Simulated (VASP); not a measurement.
## NiSe (Sederholmite) under changes of volume

One of the cells (15.856 Å³/atom); the others are scaled copies at fixed shape and fractional positions:

```
CELL_PARAMETERS angstrom
3.68555 0.00000 0.00000
-1.84277 3.19178 0.00000
0.00000 0.00000 5.39167
ATOMIC_POSITIONS crystal
Se 0.66667 0.33333 0.75000
Se 0.33333 0.66667 0.25000
Ni 0.00000 0.00000 0.50000
Ni 0.00000 0.00000 0.00000
```

```yaml
Program: VASP 6.6.1
Functional: PBE
Potentials_or_basis: VASP PAW PBE potentials, release 64 (Se, Ni)
Cutoff: 520 eV
k_mesh: 8 × 8 × 5
Occupations: fermi-dirac, width 0.05 eV
Spin: collinear spin, ferromagnetic start
Starting_moments: "[0.0, 0.0, 1.0, 1.0] μB"
```

| volume (Å³/atom) | energy over the lowest point (meV/atom) | pressure (GPa) |
| --- | --- | --- |
| 14.613 | 20.84 | 8.4 |
| 14.923 | 7.62 | 5.3 |
| 15.234 | 0.16 | 2.5 |
| 15.856 | 0.00 | -2.2 |
| 16.167 | ? | ? |
| 16.478 | 16.11 | -5.9 |

Problem. What does the run at 16.167 Å³/atom give?

Solution. Energy over the lowest point 6.25 meV/atom; pressure -4.2 GPa.

Worked out: A Birch-Murnaghan fit of order 3 (a polynomial in V^(-2/3)) to the other rows has its minimum at 15.54 Å³/atom with B0 = V·E''(V) = 117 GPa and B' = 4.9 at fixed shape and positions, which overstates the stiffness. It gives 6.26 meV/atom at 16.167 Å³/atom, against the run's 6.25, and -dE/dV = -4.2 GPa, against -4.2.

Energies are extrapolated to zero smearing.

Cost: 5 timed runs behind this (PBE equation of state; inputs of 4 atoms) took 60 to 72 s of wall time each (median 66 s), on one MPI rank of AMD EPYC 9R45 (Zen 5). Launch command: `mpirun -np 1 vasp_std > vasp.out`. The hosts were shared, so the times are rough.
